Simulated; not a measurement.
Space group P6_3/mmc (No. 194). a = 3.365 Å, b = 3.365 Å, c = 12.208 Å, α = 90.00°, β = 90.00°, γ = 120.00°
```tsv
atom	site	symmetry	x	y	z
In	2a	-3m.	0.0000	0.0000	0.0000
Ga	2c	-6m2	0.3333	0.6667	0.2500
O	4f	3m.	0.3333	0.6667	0.0872
O	2b	-6m2	0.0000	0.0000	0.2500
```

Equation of state of this InGaO₃ structure (not necessarily the ground state), with shape and atoms relaxed at each volume where symmetry leaves them free. All numbers below come from DFT PBE, scalar-relativistic, plane waves, PAW.

Settings: cutoff 420 eV, Γ-centred mesh 9×9×4 on the computed 10-atom cell, Gaussian smearing of 0.02 eV; no spin polarisation.

| V (Å³/atom) | E − E(largest V) (meV/atom) | P (GPa) | gap on mesh (eV) |
| --- | --- | --- | --- |
| 10.536 | 62.59 | 28.88 | 2.34 |
| 10.895 | 8.42 | 19.74 | 2.07 |
| 11.254 | -26.97 | 12.03 | 1.82 |
| 11.613 | -46.43 | 5.51 | 1.57 |
| 11.973 | -52.44 | 0.01 | 1.34 |
| 12.332 | -47.12 | -4.64 | 1.12 |
| 12.691 | -32.20 | -8.56 | 0.92 |
| 13.170 | 0.00 | -12.83 | 0.66 |

Q: Fit a third-order Birch–Murnaghan equation to E(V).

A: V0 = 11.97 Å³/atom, B0 = 168 GPa, B0' = 4.6.

Cost: 8 runs of about 6.5 core-minutes in all, on Arm Neoverse V2 (shared hosts).